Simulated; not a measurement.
# NaSbSe₂: computed properties

The calculation used DFT r2SCAN, scalar-relativistic, plane waves, PAW.

Settings: cutoff 500 eV, Γ-centred mesh 10×10×8 on the computed 4-atom cell, Gaussian smearing of 0.10 eV; no spin polarisation.

The structure is relaxed at this level of theory with its symmetry kept. Whether it is the stable form of this composition wasn't checked.

```cif
data_structure
_symmetry_space_group_name_H-M 'P4/mmm'
_symmetry_Int_Tables_number 123
_cell_length_a 4.1532
_cell_length_b 4.1532
_cell_length_c 5.6541
_cell_angle_alpha 90.000
_cell_angle_beta 90.000
_cell_angle_gamma 90.000
_cell_volume 97.53
loop_
_atom_site_label
_atom_site_type_symbol
_atom_site_symmetry_multiplicity
_atom_site_Wyckoff_symbol
_atom_site_fract_x
_atom_site_fract_y
_atom_site_fract_z
_atom_site_occupancy
Na1 Na 1 a 0.00000 0.00000 0.00000 1
Sb1 Sb 1 d 0.50000 0.50000 0.50000 1
Se1 Se 1 b 0.00000 0.00000 0.50000 1
Se2 Se 1 c 0.50000 0.50000 0.00000 1
```

| Quantity | Value |
| --- | --- |
| Space group | P4/mmm (No. 123) |
| Volume per atom | 164.5 bohr³ |
| Formation energy from the elements' standard states (uncorrected) | -0.638 eV/atom |
| Generalised Kohn–Sham band gap | none (metal) |
| Density of states at the Fermi level | 0.06 states/eV per cell (so small that it hangs on the mesh: a semimetal, or crossings between mesh points) |
| Löwdin character within 0.5 eV of the Fermi level | Se 4p 53 %, Sb 5p 35 % |
| Bulk modulus | 54 GPa |
| Its pressure derivative | 4.6 |
| Bader charges (e) | Na (1 in the cell) 0.84, Sb (1 in the cell) 0.95, Se (1 in the cell) -0.80, Se (1 in the cell) -0.99 |

Spin-orbit coupling is left out, which matters for the bands of heavy elements.

Cost: 6 runs of about 14 core-minutes in all, on Arm Neoverse V2 (shared hosts).